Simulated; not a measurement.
**Ca2CuCl2O2, single run**

Run with:

```bash
dft run input.yaml --threads 1 --pin off --max-ram 2560MiB --backend cpu --events-out ev --progress --plain --runs-dir out
```

input.yaml:

```yaml
crystal:
  lattice:
    - [0.0, 3.926379, 0.0]
    - [3.926379, 0.0, 0.0]
    - [1.96319, 1.96319, -7.629488]
  atoms:
    - { symbol: Cu, position: [0.5, 0.5, 0.0] }
    - { symbol: Cl, position: [0.31738, 0.31738, 0.36524] }
    - { symbol: Cl, position: [0.68262, 0.68262, 0.63476] }
    - { symbol: Ca, position: [0.10434, 0.10434, 0.79132] }
    - { symbol: Ca, position: [0.89566, 0.89566, 0.20868] }
    - { symbol: O, position: [0.5, 0.0, 0.0] }
    - { symbol: O, position: [0.0, 0.5, 0.0] }
  symmetry: { detect: false }
kpoints:
  mp_grid: { grid: [5, 5, 5], shift: [0, 0, 0] }
magnetization:
  spin_polarized: false
scf:
  occupations: { method: fermi_dirac }
hamiltonian:
  pseudopotentials: { kind: paw }
  xc: revpbe
basis:
  ecutwfc: 500
output:
  forces: true
  stress: true
  eigenvalues: true
```

Origin of the cell: a database entry, scaled a little.

The smearing width isn't typed, so it takes its default of 0.1 eV.

Output (shortened):

```
SCF iter   1: F=—  HF=-13579.619483 eV  Δρ=4.30e-3  dr2=1.81e-2
SCF iter   2: F=—  HF=-13579.618284 eV  Δρ=1.64e-3  dr2=1.78e-3
SCF iter   3: F=—  HF=-13579.618462 eV  Δρ=9.63e-4  dr2=7.18e-4
SCF iter   4: F=—  HF=-13579.618674 eV  Δρ=2.57e-4  dr2=8.18e-5
SCF iter   5: F=—  HF=-13579.618779 eV  Δρ=7.19e-5  dr2=7.79e-6
SCF iter   6: F=—  HF=-13579.618791 eV  Δρ=1.89e-5  dr2=3.61e-7
SCF iter   7: F=-13579.618791 eV  HF=-13579.618791 eV  Δρ=5.18e-6  dr2=4.55e-8
SCF 1 converged in 7 iterations: F = -13579.618791 eV  dr2 = 4.55e-8
SCF converged after 7 iterations
Free energy (F): -13579.618791 eV
Harris-Foulkes:  -13579.618791 eV  (|F-HF|=3.91e-8)
Internal energy: -13579.598666 eV  (E = F + TS)
E sigma→0 (E₀):  -13579.608729 eV
Entropy (-TS):   -0.020125 eV (-2.875 meV/atom)
Fermi energy:    8.117216 eV
--- Per-component energies (eV) ---
  E_band       = -774.063621
  E_kinetic    = 1526.836081
  E_local      = -10298.799995  (includes V_loc(G=0)·N_el)
  E_nonlocal   = 668.702431
  E_hartree    = 4432.942958
  E_xc         = -729.693523
  E_vxc        = -893.341052  (∫ρ·V_xc dr)
  E_paw        = -5030.115291  (= ΣΔE_a)
  E_vpaw       = -643.333328  (= ΣTr[D̂ρ^β])
  E_aug_tail   = 0.002322  (compensation charges beyond the density's cutoff)
  E_ewald      = -4149.275633
  E_core_change = -0.198017  (= ΣΔE_core)
  E_smearing   = -0.020125  (= −TS)
  Σ components = -13579.618791   (vs F -13579.618791, Δ=0.00e0)
--- Forces (eV/Å), atoms counted from 1 ---
  atom   1  Cu     0.000000    -0.000000     0.000000
  atom   2  Cl     0.000000     0.000000     0.016533
  atom   3  Cl    -0.000000    -0.000000    -0.016533
  atom   4  Ca     0.000001     0.000000    -0.083215
  atom   5  Ca    -0.000001    -0.000000     0.083216
  atom   6  O      0.000000    -0.000000     0.000000
  atom   7  O      0.000000     0.000000    -0.000000
  max |Σ_I F_I| component: 4.01e-7 eV/Å
--- Stress (GPa, compression-positive) ---
        0.108090       0.000000       0.000001
        0.000000       0.108094       0.000001
        0.000001       0.000001       1.515275
  P = ⅓ Tr σ = 0.5772 GPa (5.772 kbar)
```

Caveats: forces of this functional can be a tenth off on datasets made under PBE; no moments, though an odd count or open d shells may carry them; the k mesh is coarse if the cell is a metal.

The run took 17 s on 1 thread of Intel(R) Xeon(R) 6975P-C (Granite Rapids) (shared host), peak memory 0.67 GiB, from the program's own first density.
